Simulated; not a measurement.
A first try at a ranking of polymorphs by energy of 2 structures of BaSrO2, using the DFT code, driven from Python.

Input file `basro2_p4_mmm.extxyz`:
```text
4
Lattice="3.841857 0.0 0.0 0.0 3.841857 0.0 0.0 0.0 5.427798" Properties=species:S:1:pos:R:3 pbc="T T T"
Ba    1.92092850    1.92092850    2.71389900
Sr    0.00000000    0.00000000    0.00000000
O     1.92092850    1.92092850    0.00000000
O     0.00000000    0.00000000    2.71389900
```

The script reads `basro2_r_3m.xyz`:
```text
4
Lattice="1.91058127 1.10307461 6.25698788 -1.91058127 1.10307461 6.25698788 0.0 -2.20614922 6.25698788" Properties=species:S:1:pos:R:3 pbc="T T T"
Ba    0.00000000    0.00000000    0.00000000
Sr    0.00000000    0.00000000    9.38548181
O     0.00000000    0.00000000   14.18148179
O     0.00000000    0.00000000    4.58948184
```

`basro2.py`
```python
# -*- coding: utf-8 -*-
import dft as az
import spglib
from tabulate import tabulate


def compute(name, crystal):
    calc = (
        crystal.calculation()
        .functional("pbesol")
        .basis(510)
        .kpoints(spacing=0.3)
        .occupations("fixed")
        .scf(max_iter=100)
        .stress()
        .band_table()
    )
    return calc.run(threads=1, pin="off")


def space_group(outcome):
    sites = outcome.report["lattice"]["sites"]
    kinds = sorted({site["symbol"] for site in sites})
    cell = (outcome.lattice.cell_ang, [site["position_frac"] for site in sites], [kinds.index(site["symbol"]) for site in sites])
    return spglib.get_spacegroup(cell, symprec=0.01)


def gap_ev(outcome):
    # nan where the run reports no band edges: a metal, overlapping bands, or a gap that is small against the smearing
    edges = outcome.report.get("band_edges_ev")
    return edges[1] - edges[0] if edges else float("nan")

phases = {}
p4_mmm = az.Crystal.from_extxyz("basro2_p4_mmm.extxyz")
phases["P4/mmm"] = p4_mmm
r_3m = az.Crystal.from_extxyz("basro2_r_3m.xyz")
phases["R-3m"] = r_3m

done = {}
for name, crystal in phases.items():
    try:
        done[name] = compute(name, crystal)
    except az.NonConvergedError as error:
        print(name, "did not converge:", str(error)[:120])

energy = {name: o.report["free_energy_ev"] / len(o.lattice.sites) for name, o in done.items()}
lowest = min(energy.values())
rows = [(name, len(o.lattice.sites), 1000 * (energy[name] - lowest), space_group(o), gap_ev(o)) for name, o in done.items()]
rows.sort(key=lambda row: row[2])
print(tabulate(rows, headers=["phase", "atoms", "dE (meV/atom)", "space group", "gap (eV)"], floatfmt=".4f", tablefmt="plain"))
print("lowest in energy:", rows[0][0])
```

`python basro2.py` gives:
```text
Traceback (most recent call last):
  File "basro2.py", line 42, in <module>
    done[name] = compute(name, crystal)
                 ~~~~~~~^^^^^^^^^^^^^^^
  File "basro2.py", line 14, in compute
    .scf(max_iter=100)
     ~~~^^^^^^^^^^^^^^
TypeError: ScfStep.scf() got an unexpected keyword argument 'max_iter'
```

Find the fault and give the corrected script.

The fault: the step has no keyword max_iter; its name for that setting is max_iterations, and without it the default holds. The change:

```diff
--- before
+++ after
@@ -13,3 +13,2 @@
         .occupations("fixed")
-        .scf(max_iter=100)
         .stress()
```

After the fix:

```console
$ python basro2.py
phase      atoms    dE (meV/atom)  space group      gap (eV)
R-3m           4           0.0000  R-3m (166)         2.6789
P4/mmm         4          26.9912  P4/mmm (123)       2.2345
lowest in energy: R-3m
```

What to keep in mind:
- Along an axis with an odd division the mesh misses the point at one half; a gap read on a finite mesh is an upper bound on this functional's gap.
- Semilocal gaps usually lie well under measured ones.
- The cells come from databases of deposited and of computed structures, and not all need be stable phases.
- Levels are Kohn-Sham eigenvalues on this mesh, without spin-orbit coupling.
- The ranking holds among these structures alone, at zero temperature; the ground state may be another structure. Differences under 10 to 15 meV an atom lie within the error of mesh and functional.
- Run time: 3.2 s on 1 thread of AMD EPYC 9R45 96-Core Processor (Zen 5), on a shared host, peak memory 0.5 GiB.
